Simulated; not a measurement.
Vibrational response of FeB

The calculation used DFT PBE, scalar-relativistic, plane waves, PAW. Settings: 420 eV plane-wave cutoff, Γ-centred 16×16×16 mesh, Gaussian smearing of 0.20 eV. Collinear spin, site moments 1.4, 1.4, 0.0, 0.0 μB. Phonons by linear response, acoustic sum rule imposed.

Equilibrium structure at this level:
```
CELL_PARAMETERS angstrom
1.44544 -3.75590 0.00000
1.44544 3.75590 0.00000
0.00000 0.00000 2.94874
ATOMIC_POSITIONS crystal
Fe 0.85740 0.14260 0.75000
Fe 0.14260 0.85740 0.25000
B 0.56949 0.43051 0.75000
B 0.43051 0.56949 0.25000
```

It was relaxed at this level from a Materials Project cell. In a metal, frequencies depend on the k mesh and the smearing, soft modes most.

Optical modes at Γ:
```csv
frequency (meV),degeneracy
28.5,1
35.1,1
36.0,1
60.0,1
63.9,1
65.0,1
66.3,1
78.3,1
92.9,1
```

All 9 optical modes at Γ are real: no displacement of atoms at fixed cell lowers the energy to second order. Strains and modes at other wave vectors aren't tested by this run.

Cost: the PBE phonon run behind this took 28 min (wall time) on one thread of Intel Xeon Platinum 8488C (Sapphire Rapids), with a peak memory of 1.9 GiB. The host was shared with other jobs. The program was a development build.
